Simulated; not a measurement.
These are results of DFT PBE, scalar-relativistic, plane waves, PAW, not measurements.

Cutoff 420 eV; k points 10×10×10 on the computed 2-atom cell (Γ-centred); Gaussian smearing, width 0.05 eV; no spin polarisation.

```yaml
crystal:
  lattice:
    - [0.00000, 3.12315, 3.12315]
    - [3.12315, 0.00000, 3.12315]
    - [3.00275, 3.00275, 0.12040]
  atoms:
    - { symbol: Sn, position: [0.00959, 0.00959, 0.97123] }
    - { symbol: Se, position: [0.49041, 0.49041, 0.52877] }
```

(1) Is this geometry at equilibrium? Which atom feels the largest force?

(2) Give all forces and the stress.

Answers

(1) It isn't. Atom 1 (Sn) feels (0.03, 0.03, -0.03) eV/Å, 0.054 eV/Å in size, and symmetry-related atoms feel the same size.

(2)
```json
{"atom": "Sn1", "Fx": "0.031", "Fy": "0.031", "Fz": "-0.031"}
{"atom": "Se2", "Fx": "-0.031", "Fy": "-0.031", "Fz": "0.031"}
```
Stress (GPa, compression positive):
```
-1.02  0.80 -0.80
 0.80 -1.02 -0.80
-0.80 -0.80 -1.02
```

This rock-salt form isn't the usual stable structure of the compound.

The PBE single point behind this (2 atoms in its input) needed 10 s (wall time) on one thread (processor not recorded). The program was a development build.
